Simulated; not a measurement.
Stress against strain in AlN

```yaml
crystal:
  lattice:
    - [3.11100, 0.00000, 0.00000]
    - [-1.55550, 2.69421, 0.00000]
    - [0.00000, 0.00000, 4.97800]
  atoms:
    - { symbol: Al, position: [0.33333, 0.66667, 0.00000] }
    - { symbol: Al, position: [0.66667, 0.33333, 0.50000] }
    - { symbol: N, position: [0.33333, 0.66667, 0.38500] }
    - { symbol: N, position: [0.66667, 0.33333, 0.88500] }
```

Atom numbers follow the list: Al1, Al2, N3, N4.

The cell is COD entry 9008860, as deposited and not checked against the literature; nothing was relaxed.

All numbers below come from DFT, PBE, all-electron LAPW, scalar-relativistic.

The runs use a Γ-centred 11×11×6 k mesh, Fermi–Dirac smearing of 0.02 eV, basis error target 1 meV/atom, no spin polarisation.

The strain is applied along the Cartesian axes of the cell as listed (the other components stay zero). Fractional coordinates are held (clamped ions).

σ is the change of stress from the unstrained cell, whose pressure is 3.95 GPa (positive in compression); in σ tension is positive, so slopes are stress–strain coefficients at that pressure.

Only quantities that a quadratic follows smoothly over the whole series are listed; rougher ones are left out.

```tsv
εzz	σzz (GPa)	σxx (GPa)
-0.0300	-14.67	-2.36
-0.0200	-9.40	-1.53
0.0000	0.00	0.00
0.0100	4.18	0.70
0.0200	8.04	1.36
0.0300	11.61	1.98
```

Task: Fit the series and read off the stiffness at zero strain.

Result: Least-squares fits y = p0 + p1 x + p2 x² to the rows give σzz (GPa): p1 = 437, p2 = -1700; σxx (GPa): p1 = 72.3, p2 = -210. So C33 = 437 GPa and C13 = 72 GPa, for these axes.

Task: One run, at εzz = -0.0100, is withheld. Predict its row.

Result: The fits give -4.55, -0.74; the run gave -4.52, -0.74.

Run times: 7 timed runs behind this (inputs of 4 atoms) needed 21 to 31 s of wall time each (median 21 s), on one thread of Intel Xeon 6975P-C (Granite Rapids), where recorded. Launch command of the longest: `dft run input.yaml --threads 1 --pin off --max-ram 3072MiB --backend cpu --events-out ev --progress --plain --runs-dir out`. Some hosts were shared with other jobs. The program was a development build.
